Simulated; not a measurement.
MnSe: a prediction, then the measurements

The calculation used DFT PBEsol, scalar-relativistic, plane waves, PAW.

Plane waves to 420 eV, a k mesh through Γ of 14×14×14 on the computed 2-atom cell and Gaussian smearing (0.10 eV); collinear spin from starting moments 4.38 0 μB.

Relaxed structure, symmetry kept:

```
Mn Se
1.0
     0.00000    2.62311    2.62311
     2.62311    0.00000    2.62311
     2.62311    2.62311    0.00000
Mn Se
1 1
Direct
  0.00000 0.00000 0.00000
  0.50000 0.50000 0.50000
```

```
Space group                                                       : Fm-3m (No. 225)
Volume per atom                                                   : 18.05 Å³
Formation energy from the elements' standard states (uncorrected) : -0.202 eV/atom
Kohn–Sham band gap                                                : none (metal)
Density of states at the Fermi level                              : 1.17 states/eV per cell
Löwdin character within 0.5 eV of the Fermi level                 : Mn 3d 71 %, Se 4p 21 %, unprojected 5 %
Bader charges (e)                                                 : Mn (1 in the cell) 0.98, Se (1 in the cell) -0.98
Total moment                                                      : 4.39 μB per cell
Site moments (μB; atoms counted from 1 over the whole cell)       : Mn (atom 1) 3.98, Se (atom 2) 0.08
```

Only this magnetic start was tried.

**What was measured.**

From a printed reference work, data compilation, for a bulk crystal of MnSe: lattice constant a 5.464 Å.

Against the measured lattice constant a of MnSe, 5.464 Å (a printed reference work, data compilation), the calculated 5.246 Å is off by -4.0 %. The calculation is for 0 K without zero-point motion. The calculated magnetic order may not be the real one, and cell, gap and energy hang on it, so these differences aren't the functional's alone.

Run times: 8 of the runs behind this (inputs of 2 to 29 atoms) took 6.6 to 70 s of wall time each (median 14 s), on 1 to 8 threads of Arm Neoverse V1 (where recorded). Of these: PBEsol single point (4 runs), 12 to 14 s each on one thread; PBEsol cell relaxation, 26 s on one thread. The times give a sense of scale, and aren't a controlled comparison. Some hosts were shared, and the program was a development build.
